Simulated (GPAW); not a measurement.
The system is Ti3Sn.

```
Sn Ti
1.0
     0.00000    3.30520    3.30520
     3.30520    0.00000    3.30520
     3.30520    3.30520    0.00000
Sn Ti
1 3
Direct
  0.50000 0.50000 0.50000
  0.00000 0.00000 0.00000
  0.25000 0.25000 0.25000
  0.75000 0.75000 0.75000
```

Measurements of this composition are mostly on another form, of space group No. 194.

* Program: GPAW 26.7.0
* Task: relaxation of cell and atoms
* Functional: PBEsol
* Dispersion: D3
* Potentials or basis: PAW data sets generated in the run's folder for this functional
* Cutoff: 600 eV
* Basis: pw
* k mesh: 7 × 7 × 7
* Occupations: fermi-dirac, width 0.05 eV
* Spin: no spin polarisation

At the start: pressure -9.3 GPa; volume 18.05 Å³/atom.

Where does the relaxation end?

Over 4 steps the energy falls by 38.7 meV/atom and the volume is 16.63 Å³/atom (-7.9 %); space group Fm-3m (No. 225, to 0.05 Å).

Step by step:
```csv
step,energy change (eV),largest force (eV/Å),pressure (GPa),volume (Å³)
1,0.0000,0.0000,-9.27,72.21
2,-0.0406,0.0000,-8.21,71.41
3,-0.1514,0.0000,0.94,66.03
4,-0.1547,0.0000,-0.07,66.53
```

Final structure:
```xyz
4
Lattice="0.0000 3.2161 3.2161 3.2161 0.0000 3.2161 3.2161 3.2161 0.0000" Properties=species:S:1:pos:R:3 pbc="T T T"
Sn    3.2161    3.2161    3.2161
Ti    0.0000    0.0000    0.0000
Ti    1.6080    1.6080    1.6080
Ti    4.8241    4.8241    4.8241
```

Caveat: the real-space grid changes only in steps as the cell moves; pairwise dispersion overbinds metals, which lowers pressure and volume.

Timing: the PBEsol+D3 cell relaxation behind this (4 atoms in its input) needed 1.7 min on one thread of AMD EPYC 9R45 (Zen 5). The host was shared, so the time is rough.
